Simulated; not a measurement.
Input and command of a calculation (plane waves; scalar-relativistic PAW potentials unless the input names others):

```yaml
crystal:
  lattice:
    - [-1.406723487, 1.406723487, 1.3416794138]
    - [1.406723487, -1.406723487, 1.3416794138]
    - [1.406723487, 1.406723487, -1.3416794138]
  atoms:
    - { symbol: Cu, position: [0.0, 0.0, 0.0] }
basis:
  ecutwfc: 500
kpoints:
  mp_grid: { grid: [24, 24, 24] }
hamiltonian:
  xc: r2scan
scf:
  max_iter: 80
output:
  forces: true
  eigenvalues: true
  stress: true
```

```bash
dft run input.yaml --threads 1 --pin off --max-ram 2560MiB --backend cpu --events-out ev --progress --plain --runs-dir out
```

Problem. What is wrong with this input?

Solution. The program refuses it, because of no occupation method (scf.occupations: {"method": "gaussian", "width": 0.15} → not typed). With the sound run's settings it is accepted.

Abridged log:
```
Error: YAML parse error: `scf.occupations.method` is required: fixed only where the cell keeps a band gap throughout the run, explicit beside scf.occupations.values (under evaluate: without them), else a smearing such as fermi_dirac (scf.occupations.width is optional; its entry in the input reference gives the default)
```